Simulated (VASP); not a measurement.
A run of VASP 6.6.1 is set up as follows.

INCAR

```
SYSTEM = Ga2Pt
PREC = Accurate
ENCUT = 520
EDIFF = 1E-7
ISMEAR = 0
SIGMA = 0.1
LREAL = .FALSE.
LASPH = .TRUE.
NELM = 100
ALGO = Fast
ISIF = 2
LWAVE = .FALSE.
LCHARG = .TRUE.
GGA = PE
LELF = .TRUE.
LVHAR = .TRUE.
NBANDS = 25
```

The input KPOINTS:

```
regular mesh
0
G
  6 6 6
  0 0 0
```

Contents of POSCAR:

```
Ga2Pt
1.0
    0.0000000000      2.9555000000      2.9555000000
    2.9555000000      0.0000000000      2.9555000000
    2.9555000000      2.9555000000      0.0000000000
Ga Pt
2 1
Direct
    0.2500000000      0.2500000000      0.2500000000
    0.7500000000      0.7500000000      0.7500000000
    0.0000000000      0.0000000000      0.0000000000
```

Potentials or basis: VASP PAW PBE potentials, release 64 (Ga_d, Pt).

Launch:

```bash
$ cat potpaw_PBE.64/Ga_d/POTCAR potpaw_PBE.64/Pt/POTCAR > POTCAR
$ mpirun -np 1 vasp_std > vasp.out
```

(1) Predict the pressure.

(2) Estimate the band gap on the k mesh.

Answers

(1) 6.4 GPa.

(2) none (metal or under the smearing width).

The PBE single point behind this (3 atoms in its input) needed 18 s of wall time on one MPI rank of AMD EPYC 9R45 (Zen 5). The host was shared with other jobs, which can slow a run.
